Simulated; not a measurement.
**LiCu₂P₂**

```
CELL_PARAMETERS angstrom
-1.94350 1.94350 4.77500
1.94350 -1.94350 4.77500
1.94350 1.94350 -4.77500
ATOMIC_POSITIONS crystal
Li 0.00000 0.00000 0.00000
Cu 0.75000 0.25000 0.50000
Cu 0.25000 0.75000 0.50000
P 0.38800 0.38800 0.00000
P 0.61200 0.61200 0.00000
```

Atoms are numbered in the order listed.

The cell is COD entry 2107157, as deposited and not checked against the literature; nothing was relaxed.

Levels of theory: DFT, PBE, all-electron LAPW, scalar-relativistic; DFT, PBE, PAW with the program's default frozen-core files, scalar-relativistic.

For LAPW: a Γ-centred 8×8×10 k mesh, Fermi–Dirac smearing of 0.05 eV, basis error target 1 meV/atom, no spin polarisation; this mesh doesn't keep the crystal's whole symmetry, which leaves small spurious terms. PAW takes a cutoff of 420 eV at this cell. The runs share mesh, smearing and spin set-up. Values come from LAPW unless marked.

```
Pressure at this cell                                                                                                  : 0.33 GPa
Band gap                                                                                                               : none: with an odd electron count and no spin polarisation the bands can't all be full, a metal in this set-up (spin order or a larger cell could open a gap)
Stress xx, yy, zz (compression positive)                                                                               : 0.10, 0.10, 0.78 GPa
Largest force                                                                                                          : 0.260 eV/Å on P4
Density of states at the Fermi level (0.2 eV bin)                                                                      : 1.01 states/eV per cell
Löwdin charges (with 0.52 e of the cell spilling out of the atomic basis, so their sizes and signs hang on that basis) : Li1 0.63, Cu2 0.62, P4 -0.67 e
Bader charges (from the PAW run)                                                                                       : Li1 +0.89, Cu2 +0.18, P4 -0.63 e
Volume per atom                                                                                                        : 14.43 Å³
```

Cost: of two timed runs behind this (inputs of 5 atoms), the shorter took 36 s of wall time and the longer 85 s, on 2 threads (processor not recorded). The program was a development build.
